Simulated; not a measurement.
SiO2:

```xyz
12
Lattice="5.0691 0.0000 0.0000 -2.5345 4.3899 0.0000 0.0000 0.0000 8.5585" Properties=species:S:1:pos:R:3 pbc="T T T"
Si    0.0000    2.9266    3.7411
Si    0.0000    2.9266    0.5381
Si    2.5345    1.4633    4.8174
Si    2.5345    1.4633    8.0204
O     2.1354    0.0000    0.0000
O     0.0000    2.9266    2.1396
O     2.5345    1.4633    6.4189
O    -1.4668    2.5406    4.2792
O     1.4668    2.5406    0.0000
O     2.9337    0.0000    4.2792
O     1.0677    1.8493    4.2792
O    -1.0677    1.8493    0.0000
```

The cell comes from a database or a generator and needn't be the stable form of this composition.

| Quantity | Value |
| --- | --- |
| Program | unnamed code |
| Task | relaxation of cell and atoms |
| Functional | PBE |
| Potentials or basis | built-in PAW |
| Cutoff | 420 eV (not typed: the program's choice for these potentials) |
| k mesh | 6 × 6 × 3 |
| Occupations | fermi-dirac, width 0.05 eV |
| Spin | no spin polarisation |

At the start: volume 15.87 Å³/atom.

**Question.** Where does the relaxation end?

**Answer.** It ends after 8 steps and the volume is 16.19 Å³/atom (+2.0 %); space group P6_322 (No. 182, to 0.05 Å).

Step by step:
```csv
step,energy change (eV),largest force (eV/Å),volume (Å³)
1,0.0000,0.2524,190.45
2,-0.0368,0.1411,192.79
3,-0.0458,0.0280,195.22
4,-0.0478,0.0212,194.85
5,-0.0515,0.0012,193.94
6,-0.0633,0.0011,193.94
7,-0.0623,0.0032,194.30
8,-0.0635,0.0031,194.30
```

Final structure:
```xyz
12
Lattice="5.0992 0.0000 0.0000 -2.5496 4.4161 0.0000 0.0000 0.0000 8.6286" Properties=species:S:1:pos:R:3 pbc="T T T"
Si    0.0000    2.9440    3.7724
Si    0.0000    2.9440    0.5418
Si    2.5496    1.4720    4.8561
Si    2.5496    1.4720    8.0867
O     2.1282    0.0000    0.0000
O     0.0000    2.9440    2.1571
O     2.5496    1.4720    6.4714
O    -1.4855    2.5730    4.3143
O     1.4855    2.5730    0.0000
O     2.9710    0.0000    4.3143
O     1.0641    1.8431    4.3143
O    -1.0641    1.8431    0.0000
```

Caveat: the plane-wave basis is chosen anew once the cell has moved, so the energies of steps on either side of that aren't comparable; the pressure holds a Pulay correction of +0.5 GPa for the finite cutoff.

Run time: the PBE cell relaxation behind this (12 atoms in its input) took 23 s of wall time on 4 threads of Arm Neoverse V1, with a peak memory of 0.52 GiB. Command: `dft run input.yaml --threads 4 --pin off --max-ram 11264MiB --backend cpu --events-out ev --progress --plain --runs-dir out`. The host was shared, so the time is rough. The program was a development build.
